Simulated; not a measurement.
**⁸⁷Sr NMR of the central transition in Sr4Ti3O10**

Cell: a computed structure from the Materials Project (it need not be an observed phase), atoms as given.

Space group I4/mmm (No. 139); a = 3.9107, c = 28.1832 Å.

```
site  Wyckoff  site symmetry       x       y       z
 Sr1       4e            4mm  0.0000  0.0000  0.5685
 Sr3       4e            4mm  0.0000  0.0000  0.2976
 Ti5       2a          4/mmm  0.0000  0.0000  0.0000
 Ti6       4e            4mm  0.0000  0.0000  0.8599
  O8       8g           2mm.  0.0000  0.5000  0.1389
  O9       4e            4mm  0.0000  0.0000  0.7906
 O11       4c           mmm.  0.5000  0.0000  0.0000
 O13       4e            4mm  0.0000  0.0000  0.0695
```

One atom of each set is listed; the run and its k-mesh use a cell of 17 atoms with edges of 14.36, 14.36, 14.36 Å.

Level of theory: DFT, PBE, plane waves and PAW (field gradients read without the response of the frozen cores, which leaves them typically 4 to 6 % off), scalar-relativistic, 420 eV cutoff, Γ-centred 8×8×8 k-points, Fermi–Dirac smearing 0.02 eV.

⁸⁷Sr has I = 9/2 and Q = 305.0 mb (Pyykkö 2018); at 18.8 T its Larmor frequency is ν₀ = 34.8 MHz. Only the quadrupole interaction is simulated: positions count from each site's isotropic chemical shift, and shift anisotropy, dipolar and J coupling are left out, though they dominate static lines narrower than about 10 kHz.

Q: What does the ⁸⁷Sr spectrum (static powder) show for each site?

A: 

```tsv
site	first shell	C_Q (MHz)	η	P_Q (MHz)	δ_QIS (ppm)	breadth (kHz)
Sr1	12 O at 2.75–2.79 Å	5.25	0.00	5.25	-31.6	5.73
Sr3	9 O at 2.49–2.77 Å	-32.4	0.00	32.4	-1206	219
```

δ_QIS = −(ν_Q²/30ν₀²)[I(I+1) − 3/4](1 + η²/3) × 10⁶ ppm with ν_Q = 3|C_Q|/[2I(2I−1)]; it falls as 1/B₀² in ppm, and the breadth as 1/B₀ in kHz.

An axis of threefold or higher order runs through Sr1 and Sr3, so V_zz lies along it and η is zero.

Without spin–orbit coupling (the program notes it for Sr) the gradients can shift by some per cent, and by up to a factor of two, as the program warns.

Cost: the run behind this (17 atoms in its input) took 74 s of wall time on one thread of Intel Xeon Platinum 8259CL (Skylake/Cascade Lake), with a peak memory of 0.98 GiB. The command was `dft run input.yaml --threads 1 --pin off --max-ram 3072MiB --backend cpu --events-out ev --progress --plain --runs-dir out`. The host was shared, and the program was a development build.
